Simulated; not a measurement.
CdTe: the change of pressure and largest V_zz with volume scale

All results are calculated. Periodic Kohn-Sham DFT of a crystal at fixed atoms, scaled to volume_scale times the given cell; pressure positive in compression, energy less spherical unpolarised free atoms, largest_vzz the field gradient of largest size among the nuclei.

The cell before it is scaled or strained (space group P6_3mc, No. 186):
```
cell vectors (Å)
   4.6333     0.0000     0.0000
  -2.3166     4.0125     0.0000
   0.0000     0.0000     7.6024
atoms (fractions of the cell vectors)
Cd  0.33333  0.66667  0.00036
Cd  0.66667  0.33333  0.50036
Te  0.33333  0.66667  0.37464
Te  0.66667  0.33333  0.87464
```

Settings of every row: method all-electron PAW; functional PBEsol; relativity scalar; k mesh 8x8x4; filling fermi-dirac; smearing width 0.01 eV; nucleus gaussian.

Atom start moment: 0 on all atoms.

Limits: field gradient without spin-orbit coupling on heavy atoms; no spin-orbit coupling on heavy atoms; the cell comes from a prototype or a list of computed structures and needn't be the stable phase.

| row | volume scale | V (Å³/atom) | pressure (GPa) | largest V_zz (1e21 V/m^2) |
| --- | --- | --- | --- | --- |
| 1 | 0.94 | 33.214 | 1.266 | 0.907 |
| 2 | 0.96 | 33.921 | 0.322 | 0.877 |
| 3 | 0.98 | 34.628 | -0.515 | 0.848 |
| 4 | 0.99 | 34.981 | -0.898 | 0.834 |
| 5 | 1 | 35.334 | -1.258 | 0.821 |
| 6 | 1.01 | 35.688 | ? | ? |
| 7 | 1.02 | 36.041 | -1.917 | 0.794 |

Question: what pressure and largest V_zz should row 6 give?

Worked fit of pressure. Take u = (V_r/V)^(2/3) − 1 with V_r = 34.805 Å³ an atom, which is twice the finite (Eulerian) strain; such expansions in the strain, on which the Birch-Murnaghan equation of state is built, carry the rest volume and the bulk modulus. The shown rows have u = 0.03168, 0.0173, 0.0034, -0.00336, -0.01001, -0.023. Least squares give pressure = −0.7101 + 56.617 × u + 181.12 × u² GPa; a straight line predicts inner rows, each left out in turn, worse (root mean square 0.051 against 0.0013 GPa). The rows lie off it by 0.001, -0.002, 0.001, 0.000, 0.001, -0.001. The pressure vanishes at u = 0.0121, or V = 34.18 Å³ an atom, and there the bulk modulus at fixed shape and fractions is B = −V dP/dV = (2/3)(1 + u) dP/du = 41.2 GPa. Letting shape and atoms relax would as a rule lower it, by much in layered, chain or molecular crystals. The withheld row has u = -0.01656, so the fit gives −0.7101 + 56.617 × (-0.01656) + 181.12 × (-0.01656)² = -1.598 GPa.

The calculation gave -1.598 GPa. The fit meets it to the printed digit.

Worked fit of largest V_zz. Take t = volume scale − 0.98. The shown rows have t = -0.04, -0.02, 0, 0.01, 0.02, 0.04. Least squares give largest V_zz = 0.8482 − 1.411 × t + 1.49 × t² 1e21 V/m^2; a straight line predicts inner rows, each left out in turn, worse (root mean square 0.001 against 0.00037 1e21 V/m^2). All shown rows lie on it to the printed digit. The withheld row has t = 0.03, so the fit gives 0.8482 − 1.411 × (0.03) + 1.49 × (0.03)² = 0.807 1e21 V/m^2.

The calculation gave 0.808 1e21 V/m^2. The fit lies 0.001 1e21 V/m^2 (0.88 % of the column's range) below it, one unit of the last digit.

Run times: 7 timed runs behind this (inputs of 4 atoms) took 7 to 61 s of wall time each (median 25 s), on one thread of various AMD EPYC and Arm Neoverse processors. Launch command: `dft run input.yaml --threads 1 --pin off --max-ram 6144MiB --backend cpu --events-out ev --progress --plain --runs-dir out`. The hosts were shared, and the program was a development build.
